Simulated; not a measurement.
The system is TiSe.

```
CELL_PARAMETERS angstrom
3.55900 0.00000 0.00000
-1.77950 3.08218 0.00000
0.00000 0.00000 6.22000
ATOMIC_POSITIONS crystal
Se 0.66667 0.33333 0.75000
Se 0.33333 0.66667 0.25000
Ti 0.00000 0.00000 0.50000
Ti 0.00000 0.00000 0.00000
```

- Program: an electronic-structure code
- Task: single point
- Functional: PBE
- Potentials or basis: all-electron LAPW, scalar-relativistic
- Cutoff: 268 eV (chosen from the basis error)
- Basis error allowed: 0.001 eV/atom
- k mesh: 9 × 9 × 5
- Occupations: fermi-dirac, width 0.05 eV
- Spin: no spin polarisation

On this cell: pressure 4.6 GPa; largest force under 0.003 eV/Å; band gap on the k mesh none (metal or under the smearing width).

The same run follows on a disturbed copy (atoms moved at random, drawn with an rms of 0.05 Å):

```
Se Ti
1.0
     3.55900    0.00000    0.00000
    -1.77950    3.08218    0.00000
     0.00000    0.00000    6.22000
Se Ti
2 2
Direct
  0.65652 0.33864 0.74700
  0.33367 0.65990 0.24808
  0.99902 0.99529 0.50362
  0.98731 0.00609 0.99872
```

What changes?

The energy (extrapolated to zero smearing) moves by +7.6 meV/atom; pressure 4.8 GPa; largest force 0.476 eV/Å; band gap on the k mesh none (metal or under the smearing width).

Forces on the atoms (eV/Å):
```
Se   0.228 -0.155  0.220
Se  -0.317  0.191  0.120
Ti  -0.255  0.147 -0.375
Ti   0.344 -0.183  0.035
```

Stress tensor (GPa, compression positive):
```
 0.81  0.99  0.10
 0.99  2.06 -0.06
 0.10 -0.06 11.51
```

Of two timed runs behind this (PBE single point; inputs of 4 atoms), the shorter needed 28 s of wall time and the longer 4.5 min, on 2 threads of Intel Xeon at 2.5 GHz (Skylake/Cascade Lake). Launch command: `dft run input.yaml --threads 2 --pin off --max-ram 6144MiB --backend cpu --events-out ev --progress --plain --runs-dir out`. The hosts were shared, so the times are rough. The program was a development build.
